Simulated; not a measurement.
# 35Cl NMR of the central transition in MgH12Cl2O6

Cell: a Materials Project structure (computed, not necessarily an observed phase), atoms as given.

Space group C2/m (No. 12); a = 9.9359, b = 7.1411, c = 6.1098 Å, β = 93.90°.

```csv
site,Wyckoff,site symmetry,x,y,z
Mg,2a,2/m,0.0000,0.0000,0.0000
H2,4i,m,0.2387,0.0000,0.2611
H4,4i,m,0.2714,0.0000,0.0067
H6,8j,1,0.5222,0.1986,0.2797
H10,8j,1,0.3823,0.3018,0.3173
Cl,4i,m,0.3176,0.0000,0.6124
O16,4i,m,0.1995,0.0000,0.1092
O18,8j,1,0.4575,0.2935,0.2213
```

One atom of each set is listed; the run and its k-mesh use a cell of 21 atoms with edges of 6.12, 6.12, 6.11 Å.

Method: Kohn–Sham DFT, r2SCAN, plane waves and PAW, scalar-relativistic, 500 eV cutoff, Γ-centred 4×4×4 k-points, Fermi–Dirac smearing 0.02 eV.

35Cl has I = 3/2 and Q = -81.12 mb (Pyykkö 2018); at 16.4 T its Larmor frequency is ν₀ = 68.5 MHz. Only the quadrupole interaction is simulated: positions count from each site's isotropic chemical shift, and shift anisotropy, dipolar and J coupling are left out.

Question: Simulate the second-order pattern (static powder, Gaussian broadening 2 kHz) of site Cl (6 H at 2.20–2.50 Å; also 1 Mg at 4.07 Å).

Answer: The calculation gives C_Q = -4.01 MHz and η = 0.05, so ν_Q = 2.00 MHz and the centre of gravity lies at -85.7 ppm (-5.87 kHz).

```csv
offset (kHz),height
-22.48,1
-21.32,16
-20.17,61
-19.01,100
-17.86,95
-16.70,71
-15.55,58
-14.39,51
-13.24,47
-12.08,44
-10.93,42
-9.77,40
-8.62,38
-7.46,37
-6.31,37
-5.15,36
-4.00,36
-2.84,36
-1.68,35
-0.53,34
0.63,30
1.78,29
2.94,30
4.09,32
5.25,34
6.40,38
7.56,44
8.71,56
9.87,77
11.02,66
12.18,20
13.33,2
```

The largest force is 0.7 eV/Å, so the atoms aren't at the calculated equilibrium and relaxing them would move these values.

Time and hardware: the run behind this (21 atoms in its input) took 46 s of wall time on one thread of Intel Xeon Platinum 8259CL (Skylake/Cascade Lake). Command: `dft run input.yaml --threads 1 --pin off --max-ram 2560MiB --backend cpu --events-out ev --progress --plain --runs-dir out`. The host was shared, and the program was a development build.
